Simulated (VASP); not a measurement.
# Si2N2O (Cmc2_1) in VASP: further runs

Runs on Si2N2O. Level: PBEsol. Tasks: band structure.

All numbers are computed with VASP 6.6.1; they aren't measurements. Logs are shortened: lines on timing, memory, paths and dates and some standing lists are left out, and cuts for length are marked.

## (1) The structure

It takes space group Cmc2_1 (No. 36, orthorhombic). Conventional cell: a = 8.929 Å, b = 5.520 Å, c = 4.867 Å, α = 90.00°, β = 90.00°, γ = 90.00°. Si (site symmetry 1) is surrounded by 1 O at 1.63 Å and 3 N at 1.73 Å. N (site symmetry 1) is surrounded by 3 Si at 1.73 Å. O (site symmetry m) is surrounded by 2 Si at 1.63 Å.

The cell comes from a database or a generator and needn't be the stable form of this composition.

## (2) Band structure, PBEsol

POSCAR reads:

```
Si2N2O                                  
1.0
    4.4645706415     -2.7598565097      0.0000000000
    4.4645706415      2.7598565097      0.0000000000
    0.0000000000      0.0000000000      4.8669828722
  Si              N               O             
     4     4     2
Direct
     0.0260604783167670    0.3275072258990752    0.2710152116966925
     0.9739395216832329    0.6724927741009249    0.7710152116966926
     0.3275072258990752    0.0260604783167670    0.7710152116966926
     0.6724927741009249    0.9739395216832329    0.2710152116966925
     0.0946769391263338    0.3424890553361676    0.6159670330452961
     0.9053230608736662    0.6575109446638324    0.1159670330452960
     0.3424890553361676    0.0946769391263338    0.1159670330452960
     0.6575109446638324    0.9053230608736662    0.6159670330452961
     0.7891731649789019    0.2108268350210982    0.2187565205160339
     0.2108268350210982    0.7891731649789019    0.7187565205160340
```

INCAR.step1 reads:

```
SYSTEM = Si2N2O
PREC     = Accurate       ! precision mode
ENCUT    = 450            ! plane-wave cutoff, eV
EDIFF    = 1E-6           ! SCF threshold, eV
ISMEAR   = 0              ! smearing method
SIGMA    = 0.02           ! smearing width, eV
LREAL    = .False.        ! projectors in reciprocal space
LASPH    = .True.         ! aspherical terms in the spheres
NELM     = 120            ! most SCF steps
ALGO     = Normal         ! electronic algorithm
ISIF     = 2              ! what is computed and relaxed
LWAVE    = .False.        ! write WAVECAR
LCHARG   = .True.         ! write CHGCAR
GGA      = PS             ! functional
NBANDS   = 35             ! bands
KPAR     = 4
```

KPOINTS.step1 reads:

```
Automatic mesh
0
Gamma
  8 8 8
  0 0 0
```

INCAR.step2 reads:

```
SYSTEM = Si2N2O
PREC     = Accurate       ! precision mode
ENCUT    = 450            ! plane-wave cutoff, eV
EDIFF    = 1E-6           ! SCF threshold, eV
ISMEAR   = 0              ! smearing method
SIGMA    = 0.05           ! smearing width, eV
LREAL    = .False.        ! projectors in reciprocal space
LASPH    = .True.         ! aspherical terms in the spheres
NELM     = 120            ! most SCF steps
ALGO     = Normal         ! electronic algorithm
ISIF     = 2              ! what is computed and relaxed
LWAVE    = .False.        ! write WAVECAR
LCHARG   = .False.        ! write CHGCAR
GGA      = PS             ! functional
NBANDS   = 35             ! bands
KPAR     = 4            
ICHARG   = 11             ! starting density
```

KPOINTS.step2 reads:

```
path GXSRAZGYX1A1TY,ZT
15
line-mode
reciprocal
 0.0000000000  0.0000000000  0.0000000000  G
 0.3458382174 -0.3458382174  0.0000000000  X

 0.3458382174 -0.3458382174  0.0000000000  X
 0.0000000000 -0.5000000000  0.0000000000  S

 0.0000000000 -0.5000000000  0.0000000000  S
 0.0000000000 -0.5000000000 -0.5000000000  R

 0.0000000000 -0.5000000000 -0.5000000000  R
 0.3458382174 -0.3458382174 -0.5000000000  A

 0.3458382174 -0.3458382174 -0.5000000000  A
 0.0000000000  0.0000000000 -0.5000000000  Z

 0.0000000000  0.0000000000 -0.5000000000  Z
 0.0000000000  0.0000000000  0.0000000000  G

 0.0000000000  0.0000000000  0.0000000000  G
-0.5000000000 -0.5000000000  0.0000000000  Y

-0.5000000000 -0.5000000000  0.0000000000  Y
-0.3458382174 -0.6541617826  0.0000000000  X1

-0.3458382174 -0.6541617826  0.0000000000  X1
-0.3458382174 -0.6541617826 -0.5000000000  A1

-0.3458382174 -0.6541617826 -0.5000000000  A1
-0.5000000000 -0.5000000000 -0.5000000000  T

-0.5000000000 -0.5000000000 -0.5000000000  T
-0.5000000000 -0.5000000000  0.0000000000  Y

 0.0000000000  0.0000000000 -0.5000000000  Z
-0.5000000000 -0.5000000000 -0.5000000000  T
```

Potentials or basis: VASP PAW PBE potentials, release 64 (Si, N, O).

Run with:

```console
cat potpaw_PBE.64/Si/POTCAR potpaw_PBE.64/N/POTCAR potpaw_PBE.64/O/POTCAR > POTCAR
cp INCAR.step1 INCAR
cp KPOINTS.step1 KPOINTS
mpirun -np 4 vasp_std > vasp.out
cp INCAR.step2 INCAR
cp KPOINTS.step2 KPOINTS
mpirun -np 4 vasp_std > vasp.out
```

OUTCAR:

```text
SYSTEM = Si2N2O
   PREC = Accurate
   ENCUT = 450
   EDIFF = 1E-6
   ISMEAR = 0
   LREAL = .False.
   LASPH = .True.
   NELM = 120
   ISIF = 2
   GGA = PS
   ICHARG = 11

 ion  position               nearest neighbor table
   1  0.026  0.328  0.271-   9 1.63   5 1.73   6 1.73   7 1.73   3 2.95   3 2.95   2 2.97   2 2.97
                             4 3.05   4 3.05
   2  0.974  0.672  0.771-  10 1.63   6 1.73   5 1.73   8 1.73   4 2.95   4 2.95   1 2.97   1 2.97
                             3 3.05   3 3.05
   3  0.328  0.026  0.771-  10 1.63   7 1.73   8 1.73   5 1.73   1 2.95   1 2.95   4 2.97   4 2.97
                             2 3.05   2 3.05
   4  0.672  0.974  0.271-   9 1.63   8 1.73   7 1.73   6 1.73   2 2.95   2 2.95   3 2.97   3 2.97
                             1 3.05   1 3.05
   5  0.095  0.342  0.616-   1 1.73   2 1.73   3 1.73
   6  0.905  0.658  0.116-   2 1.73   1 1.73   4 1.73
   7  0.342  0.095  0.116-   3 1.73   4 1.73   1 1.73
   8  0.658  0.905  0.616-   4 1.73   3 1.73   2 1.73
   9  0.789  0.211  0.219-   1 1.63   4 1.63
  10  0.211  0.789  0.719-   2 1.63   3 1.63

  LATTYP: Found a base centered orthorhombic cell.
 ALAT       =     5.5197130194
 B/A-ratio  =     1.6176821606
 C/A-ratio  =     0.8817456370

  Lattice vectors:

 A1 = (  -4.4645706415,  -2.7598565097,   0.0000000000)
 A2 = (   4.4645706415,  -2.7598565097,   0.0000000000)
 A3 = (   0.0000000000,   0.0000000000,   4.8669828722)

Analysis of symmetry for initial positions (statically):
=====================================================================
 Subroutine PRICEL returns:
 Original cell was already a primitive cell.

 Routine SETGRP: Setting up the symmetry group for a
 base centered orthorhombic supercell.

 Subroutine GETGRP returns: Found  4 space group operations
 (whereof  2 operations were pure point group operations)
 out of a pool of  8 trial point group operations.

The static configuration has the point symmetry C_1h.
 The point group associated with its full space group is C_2v.

Analysis of symmetry for dynamics (positions and initial velocities):
=====================================================================
 Subroutine PRICEL returns:
 Original cell was already a primitive cell.

 Routine SETGRP: Setting up the symmetry group for a
 base centered orthorhombic supercell.

 Subroutine GETGRP returns: Found  4 space group operations
 (whereof  2 operations were pure point group operations)
 out of a pool of  8 trial point group operations.

The dynamic configuration has the point symmetry C_1h.
 The point group associated with its full space group is C_2v.

 Subroutine INISYM returns: Found  4 space group operations
[... 116 lines left out ...]
   ISYM   =      2    0-nonsym 1-usesym 2-fastsym
   POTIM  = 0.5000    time-step for ionic-motion
   TEBEG  =    0.0;   TEEND  =   0.0 temperature during run
   PSTRESS=    0.0 pullay stress
   NELECT =      48.0000    total number of electrons
   NUPDOWN=      -1.0000    fix difference up-down
   EMIN   =  10.00;   EMAX   =-10.00  energy-range for DOS
   EFERMI =   0.00;   METHOD = LEGACY
   ISMEAR =     0;   SIGMA  =   0.05  broadening in eV -4-tet -1-fermi 0-gaus
   EFERMI_NEDOS =   21; number of points for ismear=-14 and -15
   IALGO  =     38    algorithm
   IMIX   =      4    mixing-type and parameters
     AMIX     =   0.40;   BMIX     =  1.00
     AMIX_MAG =   1.60;   BMIX_MAG =  1.00
  volume/ion in A,a.u.               =      11.99        80.94
  Fermi-wavevector in a.u.,A,eV,Ry     =   1.206433  2.279828 19.803018  1.455481
  Thomas-Fermi vector in A             =   2.342100
   LORBIT       =      0    0 simple, 1 ext, 2 COOP (PROOUT), +10 PAW based schemes
   GGA     = PS    functional components
   LHFCALC =     F    Hartree Fock is set to
   AEXX    =    0.0000 exact exchange contribution
   IVDW    =     0    specifies the selected vdW correction
   LEPSILON=     F    determine dielectric tensor
   LRPA    =     F    only Hartree local field effects (RPA)
 non-spin polarized calculation
 Gauss-broadening in eV      SIGMA  =   0.05
  energy-cutoff  :      450.00
  volume of cell :      119.94
 maximum number of plane-waves:      2640

 number of electron      47.9999996 magnetization

 Free energy of the ion-electron system (eV)
  ---------------------------------------------------
  ext. energy  EPLUGINS =         0.00000000
  ---------------------------------------------------
  free energy    TOTEN  =       -85.16803389 eV

  energy without entropy =      -85.16803389  energy(sigma->0) =      -85.16803389

 E-fermi :   4.1398     XC(G=0):  -9.9403

 val. band max:        3.8886813815   @ k =   0.0000   0.0000   0.0000
 cond. band min:       8.8273942434   @ k =   0.0000   0.0000   0.0000
 fundamental gap:      4.9387128618
 Fermi energy:         4.1397726134

 k-point     1 :       0.0000    0.0000    0.0000
  band No.  band energies     occupation
      1     -15.3920      2.00000
      2     -14.8858      2.00000
      3     -12.2813      2.00000
      4     -10.5555      2.00000
      5     -10.3784      2.00000
      6     -10.2992      2.00000
[... 901 lines left out ...]
     34      13.3420      0.00000
     35      13.7967      0.00000

 [... further k-points ...]
[... 5 lines left out ...]
  --------------------------------------------------------------------------------------
  -------------------------------------------------------------------------------------
  Total       -0.4382445     -1.1223834     -0.9992554      0.0000000      0.0000000      0.0000000
  in kB       -5.8542475    -14.9932506    -13.3484576      0.0000000      0.0000000      0.0000000
  external PRESSURE =     -11.3986519 kB  Pullay stress =       0.0000000 kB

 VOLUME and BASIS-vectors are now :
 -----------------------------------------------------------------------------
  energy-cutoff  :      450.00
  volume of cell :      119.94
      direct lattice vectors                 reciprocal lattice vectors
     4.464570641 -2.759856510  0.000000000     0.111992852 -0.181168839  0.000000000
     4.464570641  2.759856510  0.000000000     0.111992852  0.181168839  0.000000000
     0.000000000  0.000000000  4.866982872     0.000000000  0.000000000  0.205466102

 POSITION                                       TOTAL-FORCE (eV/Angst)
 -----------------------------------------------------------------------------------
      1.57853      0.83195      1.31903         0.036666     -0.102335     -0.019573
      7.35061     -0.83195      3.75252        -0.036666      0.102335     -0.019573
      1.57853     -0.83195      3.75252         0.036666      0.102335     -0.019573
      7.35061      0.83195      1.31903        -0.036666     -0.102335     -0.019573
      1.95176      0.68393      2.99790        -0.118136     -0.161028      0.121985
      6.97738     -0.68393      0.56441         0.118136      0.161028      0.121985
      1.95176     -0.68393      0.56441        -0.118136      0.161028      0.121985
      6.97738      0.68393      2.99790         0.118136     -0.161028      0.121985
      4.46457     -1.59615      1.06468        -0.000000     -0.140726     -0.204823
      4.46457      1.59615      3.49818        -0.000000      0.140726     -0.204823
 -----------------------------------------------------------------------------------
    total drift:                                0.000000      0.000000      0.019008

  FREE ENERGIE OF THE ION-ELECTRON SYSTEM (eV)
  ---------------------------------------------------
  free  energy   TOTEN  =       -85.1680338938 eV

  energy  without entropy=      -85.1680338938  energy(sigma->0) =      -85.16803389
```

It took 2.2 min on 4 MPI ranks of Intel Xeon Platinum 8488C (Sapphire Rapids), shared host; peak memory 0.53 GiB.

What came out:

| Property | Result |
| --- | --- |
| Band gap on the k mesh | 4.94 eV, direct |
| Band gap along the path | 4.94 eV, direct |

Levels at the corners of the path, in eV from the valence-band top:
| point | band 21 | band 22 | band 23 | band 24 | band 25 | band 26 | band 27 | band 28 |
| --- | --- | --- | --- | --- | --- | --- | --- | --- |
| Γ | -1.70 | -1.07 | -0.86 | 0.00 | 4.94 | 6.32 | 6.38 | 7.17 |
| X | -2.10 | -1.10 | -0.70 | -0.55 | 6.43 | 6.77 | 7.11 | 7.31 |
| X | -2.10 | -1.10 | -0.70 | -0.55 | 6.43 | 6.77 | 7.11 | 7.31 |
| S | -1.85 | -1.31 | -0.72 | -0.42 | 6.74 | 6.76 | 6.90 | 6.96 |
| S | -1.85 | -1.31 | -0.72 | -0.42 | 6.74 | 6.76 | 6.90 | 6.96 |
| R | -1.48 | -1.48 | -0.70 | -0.70 | 6.75 | 6.75 | 6.85 | 6.85 |
| R | -1.48 | -1.48 | -0.70 | -0.70 | 6.75 | 6.75 | 6.85 | 6.85 |
| A | -1.32 | -1.32 | -1.04 | -1.04 | 6.50 | 6.50 | 6.95 | 6.95 |
| A | -1.32 | -1.32 | -1.04 | -1.04 | 6.50 | 6.50 | 6.95 | 6.95 |
| Z | -1.46 | -1.46 | -0.23 | -0.23 | 5.70 | 5.70 | 6.27 | 6.27 |
| Z | -1.46 | -1.46 | -0.23 | -0.23 | 5.70 | 5.70 | 6.27 | 6.27 |
| Γ | -1.70 | -1.07 | -0.86 | 0.00 | 4.94 | 6.32 | 6.38 | 7.17 |
| Γ | -1.70 | -1.07 | -0.86 | 0.00 | 4.94 | 6.32 | 6.38 | 7.17 |
| Y | -2.20 | -0.98 | -0.48 | -0.26 | 6.23 | 6.53 | 6.96 | 7.29 |
| Y | -2.20 | -0.98 | -0.48 | -0.26 | 6.23 | 6.53 | 6.96 | 7.29 |
| X1 | -2.10 | -1.10 | -0.70 | -0.55 | 6.43 | 6.77 | 7.11 | 7.31 |
| X1 | -2.10 | -1.10 | -0.70 | -0.55 | 6.43 | 6.77 | 7.11 | 7.31 |
| A1 | -1.32 | -1.32 | -1.04 | -1.04 | 6.50 | 6.50 | 6.95 | 6.95 |
| A1 | -1.32 | -1.32 | -1.04 | -1.04 | 6.50 | 6.50 | 6.95 | 6.95 |
| T | -1.59 | -1.59 | -0.64 | -0.64 | 5.95 | 5.95 | 6.87 | 6.87 |
| T | -1.59 | -1.59 | -0.64 | -0.64 | 5.95 | 5.95 | 6.87 | 6.87 |
| Y | -2.20 | -0.98 | -0.48 | -0.26 | 6.23 | 6.53 | 6.96 | 7.29 |
| Z | -1.46 | -1.46 | -0.23 | -0.23 | 5.70 | 5.70 | 6.27 | 6.27 |
| T | -1.59 | -1.59 | -0.64 | -0.64 | 5.95 | 5.95 | 6.87 | 6.87 |

Caveat: the cutoff is under 1.25 times the usual one of these potentials, so pressure, stress and relaxed cells hold a basis-set (Pulay) error; the log is that of the step along the path at fixed density, whose energy, stress, charges and moments have no meaning; the PAW data sets were made with another functional, which shifts forces and pressure a little.

## (3) Band structure, PBEsol

POSCAR is that of step 2.

INCAR.step1: that of step 2 with these lines changed.

```diff
@@ -2,3 +2,3 @@
 PREC     = Accurate       ! precision mode
-ENCUT    = 450            ! plane-wave cutoff, eV
+ENCUT    = 300            ! plane-wave cutoff, eV
 EDIFF    = 1E-6           ! SCF threshold, eV
```

KPOINTS.step1 is that of step 2.

INCAR.step2: that of step 2 with these lines changed.

```diff
@@ -2,3 +2,3 @@
 PREC     = Accurate       ! precision mode
-ENCUT    = 450            ! plane-wave cutoff, eV
+ENCUT    = 300            ! plane-wave cutoff, eV
 EDIFF    = 1E-6           ! SCF threshold, eV
```

KPOINTS.step2 is that of step 2.

Potentials or basis: VASP PAW PBE potentials, release 64 (Si, N, O).

Run with:

```console
cat potpaw_PBE.64/Si/POTCAR potpaw_PBE.64/N/POTCAR potpaw_PBE.64/O/POTCAR > POTCAR
cp INCAR.step1 INCAR
cp KPOINTS.step1 KPOINTS
mpirun -np 4 vasp_std > vasp.out
cp INCAR.step2 INCAR
cp KPOINTS.step2 KPOINTS
mpirun -np 4 vasp_std > vasp.out
```

Wall time 76 s (4 MPI ranks of Intel Xeon Platinum 8488C (Sapphire Rapids), shared host); peak memory 0.33 GiB.

The run converged, but a check on its numbers failed (symmetry, net force, bounds or a known fault of this set-up), so they aren't taken as properties of the crystal.

Caveat: the cutoff lies under the usual one of these potentials, so the numbers hold a large basis-set error; the log is that of the step along the path at fixed density, whose energy, stress, charges and moments have no meaning; the PAW data sets were made with another functional, which shifts forces and pressure a little.

## (4) Band structure, PBEsol

POSCAR is that of step 3.

INCAR.step1: that of step 3 with these lines changed.

```diff
@@ -2,3 +2,3 @@
 PREC     = Accurate       ! precision mode
-ENCUT    = 300            ! plane-wave cutoff, eV
+ENCUT    = 600            ! plane-wave cutoff, eV
 EDIFF    = 1E-6           ! SCF threshold, eV
```

KPOINTS.step1 is that of step 3.

INCAR.step2: that of step 3 with these lines changed.

```diff
@@ -2,3 +2,3 @@
 PREC     = Accurate       ! precision mode
-ENCUT    = 300            ! plane-wave cutoff, eV
+ENCUT    = 600            ! plane-wave cutoff, eV
 EDIFF    = 1E-6           ! SCF threshold, eV
```

KPOINTS.step2 is that of step 3.

Run with:

```console
cat potpaw_PBE.64/Si/POTCAR potpaw_PBE.64/N/POTCAR potpaw_PBE.64/O/POTCAR > POTCAR
cp INCAR.step1 INCAR
cp KPOINTS.step1 KPOINTS
mpirun -np 4 vasp_std > vasp.out
cp INCAR.step2 INCAR
cp KPOINTS.step2 KPOINTS
mpirun -np 4 vasp_std > vasp.out
```

It took 3.6 min on 4 MPI ranks of Intel Xeon Platinum 8488C (Sapphire Rapids), shared host; peak memory 0.74 GiB.

It converged, with:

- Band gap on the k mesh: 4.94 eV, direct
- Band gap along the path: 4.94 eV, direct

Levels at the corners of the path, in eV from the valence-band top:
| point | band 20 | band 21 | band 22 | band 23 | band 24 | band 25 | band 26 | band 27 | band 28 | band 29 |
| --- | --- | --- | --- | --- | --- | --- | --- | --- | --- | --- |
| Γ | -1.72 | -1.70 | -1.07 | -0.86 | 0.00 | 4.94 | 6.32 | 6.38 | 7.17 | 7.81 |
| X | -2.20 | -2.10 | -1.10 | -0.70 | -0.54 | 6.43 | 6.77 | 7.11 | 7.31 | 8.00 |
| X | -2.20 | -2.10 | -1.10 | -0.70 | -0.54 | 6.43 | 6.77 | 7.11 | 7.31 | 8.00 |
| S | -2.30 | -1.85 | -1.31 | -0.72 | -0.42 | 6.74 | 6.76 | 6.90 | 6.96 | 7.99 |
| S | -2.30 | -1.85 | -1.31 | -0.72 | -0.42 | 6.74 | 6.76 | 6.90 | 6.96 | 7.99 |
| R | -2.35 | -1.48 | -1.48 | -0.69 | -0.69 | 6.75 | 6.75 | 6.85 | 6.85 | 7.38 |
| R | -2.35 | -1.48 | -1.48 | -0.69 | -0.69 | 6.75 | 6.75 | 6.85 | 6.85 | 7.38 |
| A | -2.24 | -1.32 | -1.32 | -1.04 | -1.04 | 6.50 | 6.50 | 6.95 | 6.95 | 7.38 |
| A | -2.24 | -1.32 | -1.32 | -1.04 | -1.04 | 6.50 | 6.50 | 6.95 | 6.95 | 7.38 |
| Z | -1.94 | -1.46 | -1.46 | -0.23 | -0.23 | 5.70 | 5.70 | 6.27 | 6.27 | 7.16 |
| Z | -1.94 | -1.46 | -1.46 | -0.23 | -0.23 | 5.70 | 5.70 | 6.27 | 6.27 | 7.16 |
| Γ | -1.72 | -1.70 | -1.07 | -0.86 | 0.00 | 4.94 | 6.32 | 6.38 | 7.17 | 7.81 |
| Γ | -1.72 | -1.70 | -1.07 | -0.86 | 0.00 | 4.94 | 6.32 | 6.38 | 7.17 | 7.81 |
| Y | -2.40 | -2.20 | -0.98 | -0.48 | -0.26 | 6.23 | 6.53 | 6.96 | 7.29 | 7.35 |
| Y | -2.40 | -2.20 | -0.98 | -0.48 | -0.26 | 6.23 | 6.53 | 6.96 | 7.29 | 7.35 |
| X1 | -2.20 | -2.10 | -1.10 | -0.70 | -0.54 | 6.43 | 6.77 | 7.11 | 7.31 | 8.00 |
| X1 | -2.20 | -2.10 | -1.10 | -0.70 | -0.54 | 6.43 | 6.77 | 7.11 | 7.31 | 8.00 |
| A1 | -2.24 | -1.32 | -1.32 | -1.04 | -1.04 | 6.50 | 6.50 | 6.95 | 6.95 | 7.38 |
| A1 | -2.24 | -1.32 | -1.32 | -1.04 | -1.04 | 6.50 | 6.50 | 6.95 | 6.95 | 7.38 |
| T | -2.32 | -1.59 | -1.59 | -0.64 | -0.64 | 5.95 | 5.95 | 6.87 | 6.87 | 7.75 |
| T | -2.32 | -1.59 | -1.59 | -0.64 | -0.64 | 5.95 | 5.95 | 6.87 | 6.87 | 7.75 |
| Y | -2.40 | -2.20 | -0.98 | -0.48 | -0.26 | 6.23 | 6.53 | 6.96 | 7.29 | 7.35 |
| Z | -1.94 | -1.46 | -1.46 | -0.23 | -0.23 | 5.70 | 5.70 | 6.27 | 6.27 | 7.16 |
| T | -2.32 | -1.59 | -1.59 | -0.64 | -0.64 | 5.95 | 5.95 | 6.87 | 6.87 | 7.75 |

Caveat: the log is that of the step along the path at fixed density, whose energy, stress, charges and moments have no meaning; the PAW data sets were made with another functional, which shifts forces and pressure a little. PBEsol gaps usually lie below the measured ones, often by a third to a half.
